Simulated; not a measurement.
BP: P vacancy

The calculation used DFT PBE, scalar-relativistic, plane waves, PAW. (420 eV cutoff, 3×3×3 k-mesh, Gaussian smearing of 0.01 eV, collinear spin in charge 0, +2 alone)

Host crystal, relaxed:

```
B P
1.0
     3.19974    0.00000    0.00000
    -1.59987    2.77106    0.00000
     0.00000    0.00000    5.30562
B P
2 2
Cartesian
  1.5999 0.9237 2.6548
  0.0000 1.8474 0.0020
  1.5999 0.9237 4.6404
  0.0000 1.8474 1.9876
```

Supercell of 48 atoms, rows in host cell vectors: 0 -2 -1; -2 0 -1; 2 2 -1. Atoms relax at the host's cell, keeping the symmetry that the supercell leaves at the site. The cell is small, so energies carry finite-size errors of tenths of an eV. The host's Kohn–Sham gap is 1.08 eV. Atoms are taken from and returned to the elements' standard states. Charged cells are corrected for image charges with the computed static dielectric tensor (mean 9.2) and aligned with the host's potential at far atoms (alignment terms reach 1.20 eV; the program doubts the alignment in some charges, where it is up to 1.20 eV). No band-filling term is added, and the Fermi level counts from the host's valence band top.

Defect: P vacancy set at (0.667, 0.333, 0.875) of the host cell. Before relaxation its nearest neighbours are 3 B at 1.96 Å, 1 B at 1.99 Å.

| charge | E_f at the valence band top (eV) | over the neutral state (eV) | moment (μB) | largest move (Å) | atoms near the site |
| --- | --- | --- | --- | --- | --- |
| +2 | 6.61 | 0.81 | 0.93 | 0.28 | 3 B at 2.22 Å, 1 B at 2.26 Å |
| +1 | 5.42 | -0.38 | 0.00 | 0.15 | 3 B at 2.10 Å, 1 B at 2.14 Å |
| 0 | 5.80 | 0.00 | 1.00 | 0.14 | 3 B at 2.07 Å, 1 B at 2.12 Å |

Among the charges computed the stable one is +1 at the valence band top, changing to 0 at 0.38 eV. In charge +2 the extra carrier would gain by moving to a band edge of the host, so it isn't bound in the gap. In charge +2, 0 the cell has partly filled bands: a level of the defect may be part filled, the carrier may sit in the host's bands, or levels may cross between the k points, so transitions that involve it are doubtful. Without the alignment that the program doubts, the level (+1/0) would lie at -0.14 eV, outside the gap, so these runs don't decide whether the defect changes charge there. Fractional moments come from partly filled bands of the small cell.

Timing: 6 of the runs behind this (inputs of 4 to 48 atoms) took 0.82 s to 9.3 min of wall time each (median 97 s), on 1 to 8 threads of Arm Neoverse N1 (where recorded). Of these: PBE single point (48 atoms), 36 s on 4 threads; PBE relaxation (3 runs, 47 atoms), 2.6 to 9.3 min each on 4 threads. Launch command of the longest: `dft run input.yaml --threads 4 --pin off --max-ram 8192MiB --backend cpu --events-out ev --progress --plain --runs-dir out`. The times give a sense of scale, and aren't a controlled comparison. Some machines were shared with other jobs. The program was a development build.
